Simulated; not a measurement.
## A run on NbAs₂ that went wrong

Intended: NbAs₂, r2SCAN, plane waves and PAW. The input:

```yaml
crystal:
  lattice:
    - [4.6785, -1.69115, 0.0]
    - [4.6785, 1.69115, 0.0]
    - [-3.83223, 0.0, 6.78449]
  atoms:
    - { symbol: Nb, position: [0.8444, 0.8444, 0.3044] }
    - { symbol: Nb, position: [0.1556, 0.1556, 0.6956] }
    - { symbol: As, position: [0.0729, 0.2069, 0.0257] }
    - { symbol: As, position: [0.7931, 0.9271, 0.9743] }
    - { symbol: As, position: [0.6068, 0.5828, 0.3928] }
    - { symbol: As, position: [0.4172, 0.3932, 0.6072] }
basis:
  ecutwfc: 500
kpoints:
  mp_grid: { grid: [1, 1, 1] }
hamiltonian:
  xc: r2scan
scf:
  occupations: { method: gaussian, width: 0.1 }
output:
  forces: true
  stress: true
  eigenvalues: true
```

Command:

```bash
dft run input.yaml --threads 1 --pin off --max-ram 2560MiB --backend cpu --events-out ev --progress --plain --runs-dir out
```

From the log (HF is the Harris–Foulkes energy, dr2 the density residual in eV):

```text
Pseudopotential: Nb, paw, valence charge 13, recommended cutoff 500 eV (meta_gga)
Pseudopotential: As, paw, valence charge 15, recommended cutoff 500 eV (meta_gga)
Crystal: 6 atoms, lattice volume = 107.358 Å³
Basis set: ecut = 500 eV, 2703 PW (Γ), exchange–correlation on 160×160×240 points (64 copies of the dense FFT grid, shifted against one another)
Bands: 52, of which v1, the nominal top of the filled ones, is band 43 counted from 1 (42 counted from 0)
Symmetry: 2 space group operations
Space group: C2 (ITA 5), of the structure as read, at distance tolerance 4.8e-5 Å
k-points: 1
PAW frozen core: Nb, regenerated for the run's functional (the file was generated under x = pbe(κ = 0.804, μ = 0.2195), c = pbe(β = 0.0667))
PAW frozen core: As, regenerated for the run's functional (the file was generated under x = pbe(κ = 0.804, μ = 0.2195), c = pbe(β = 0.0667))
Initial density: superposition of atomic densities, corrected by the library's trained network
SCF iter   1: HF=-28583.644633 eV  Δρ=4.05e-2  dr2=2.87e0  dr2_τ=1.19e-1
SCF iter   2: HF=-28583.535879 eV  Δρ=2.43e-2  dr2=7.55e-1  dr2_τ=3.08e-2
SCF iter   3: HF=-28583.559412 eV  Δρ=8.19e-3  dr2=1.29e-1  dr2_τ=2.28e-2
automatic band count: iteration 3 solves 50 bands in place of 52: the levels show a gap, and the empty bands left out lie too high to hold charge; the band table lists the bands solved (type scf.n_extra_bands for more)
SCF iter   4: HF=-28583.554859 eV  Δρ=2.40e-3  dr2=6.55e-3  dr2_τ=3.16e-4
   ...
SCF iter   8: HF=-28583.555349 eV  Δρ=2.27e-5  dr2=9.62e-7  dr2_τ=2.28e-8
SCF iter   9: HF=-28583.555348 eV  Δρ=1.10e-5  dr2=1.37e-7  dr2_τ=7.89e-9
SCF iter  10: F=-28583.555348 eV  HF=-28583.555348 eV  Δρ=2.81e-6  dr2=1.17e-8  dr2_τ=6.26e-10
SCF 1 converged in 10 iterations: F = -28583.555348 eV  dr2 = 1.17e-8
SCF converged after 10 iterations
Free energy (F): -28583.555348 eV
E sigma→0 (E₀):  -28583.555348 eV
Fermi energy:    15.300802 eV
--- Forces (eV/Å), atoms counted from 1 ---
  atom   1  Nb     2.71714041     0.84856429    -0.21157254
  atom   2  Nb    -2.71714041     0.84856429     0.21157254
  atom   3  As     2.96144672    -1.65201089     0.81144197
  atom   4  As    -2.96144672    -1.65201089    -0.81144197
  atom   5  As     0.29251647     0.80344108     1.53695380
  atom   6  As    -0.29251647     0.80344108    -1.53695380
--- Stress (GPa, compression-positive) ---
       -6.276381       0.000000       1.904729
        0.000000      17.319543       0.000000
        1.904725       0.000000      17.566639
  P = ⅓ Tr σ = 9.5366 GPa (95.366 kbar)
```

Task: The run finished without an error. What is wrong all the same?

Result: The fault is one k-point for a metal. One point can't sample a Fermi surface. The cure is a converged mesh.

Mended input, as a difference:

```diff
 kpoints:
-  mp_grid: { grid: [1, 1, 1] }
+  mp_grid: { grid: [12, 12, 6] }
```

The mended run converges, with a pressure of 3.38 GPa, a largest force of 1.097 eV/Å, no gap. The faulty run's energy lay 898 meV per atom higher.

Time of the mended run: 3.1 min on 1 thread of Intel(R) Xeon(R) Platinum 8375C CPU @ 2.90GHz (Ice Lake) (shared host), peak memory 1.6 GiB.